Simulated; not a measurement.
Starting structure of a cell relaxation (symmetry kept):

```cif
data_structure
_symmetry_space_group_name_H-M 'P4/nmm:1'
_symmetry_Int_Tables_number 129
_cell_length_a 4.5080
_cell_length_b 4.5080
_cell_length_c 7.4410
_cell_angle_alpha 90.000
_cell_angle_beta 90.000
_cell_angle_gamma 90.000
_cell_volume 151.22
loop_
_atom_site_label
_atom_site_type_symbol
_atom_site_symmetry_multiplicity
_atom_site_Wyckoff_symbol
_atom_site_fract_x
_atom_site_fract_y
_atom_site_fract_z
_atom_site_occupancy
Ba1 Ba 2 c 0.50000 0.00000 0.19110 1
Br1 Br 2 c 0.50000 0.00000 0.64970 1
F1 F 2 a 0.00000 0.00000 0.00000 1
```

These are results of DFT PBE, scalar-relativistic, plane waves, PAW, not measurements.

Plane waves to 420 eV, a k mesh through Γ of 6×6×4 on the computed 6-atom cell and Gaussian smearing (0.02 eV); no spin polarisation.

Question: What does it relax to?

Answer: The volume rises by 0.91 Å³/atom to 26.11 Å³/atom, and the energy falls by 4.2 meV/atom. Final structure:
```
CELL_PARAMETERS angstrom
4.54167 0.00000 0.00000
0.00000 4.54167 0.00000
0.00000 0.00000 7.59641
ATOMIC_POSITIONS crystal
Ba 0.50000 0.00000 0.19059
Ba 0.00000 0.50000 0.80941
Br 0.50000 0.00000 0.64843
Br 0.00000 0.50000 0.35157
F 0.00000 0.00000 0.00000
F 0.50000 0.50000 0.00000
```

Run time: the PBE cell relaxation behind this (6 atoms in its input) took 79 s (wall time) on one thread (processor not recorded). The program was a development build.
